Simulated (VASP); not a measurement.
Set up this calculation in VASP 6.6.1, as the native input.

```
Task                   : relaxation of cell and atoms
Functional             : PBE
Dispersion             : D3(BJ)
Potentials or basis    : VASP PAW PBE potentials, release 64 (Rb_sv, H)
Cutoff                 : 600 eV
k mesh                 : 8 × 8 × 8
Occupations            : gaussian, width 0.02 eV
Spin                   : no spin polarisation
Dipole correction      : no
Further INCAR settings : ALGO = Fast; EDIFF = 1e-07; IBRION = 2; EDIFFG = -0.01; NSW = 100; ISIF = 3
```

The structure of RbH lies in POSCAR:

```
RbH
1.0
    0.0000000000      3.0040812500      3.0040812500
    3.0040812500      0.0000000000      3.0040812500
    3.0040812500      3.0040812500      0.0000000000
Rb H
1 1
Direct
    0.5000000000      0.5000000000      0.5000000000
    0.0000000000      0.0000000000      0.0000000000
```

The cell comes from a database or a generator and needn't be the stable form of this composition.

These files were run (other wordings do the same):

INCAR

```
ALGO = Fast ; EDIFF = 1E-7
EDIFFG = -0.01 ; ENCUT = 600
GGA = PE ; IBRION = 2
ISIF = 3 ; ISMEAR = 0
IVDW = 12 ; LASPH = T
LCHARG = F ; LREAL = F
LWAVE = F ; NELM = 80
NSW = 100 ; PREC = Accurate
SIGMA = 0.02
```

KPOINTS

```
k-points
0
Gamma
  8 8 8
```

Potentials or basis: VASP PAW PBE potentials, release 64 (Rb_sv, H).

Launch:

```console
$ cat potpaw_PBE.64/Rb_sv/POTCAR potpaw_PBE.64/H/POTCAR > POTCAR
$ mpirun -np 1 vasp_std > vasp.out
```

It gave:

```
Relaxed volume                         : 26.22 Å³/atom
Relaxed cell                           : a = 4.201 Å, b = 4.201 Å, c = 4.201 Å, α = 60.00°, β = 60.00°, γ = 60.00°
Space group after relaxing (to 0.05 Å) : Fm-3m (No. 225)
Energy gained by relaxing              : 1.1 meV/atom
Ionic steps                            : 4
Pressure after relaxing                : 0.0 GPa
Band gap on the k mesh                 : 2.89 eV, direct
Dispersion energy per atom             : -0.121 eV
```

It took 120 s on 1 thread of Intel(R) Xeon(R) Platinum 8488C (Sapphire Rapids), on a shared host, peak memory 0.23 GiB.
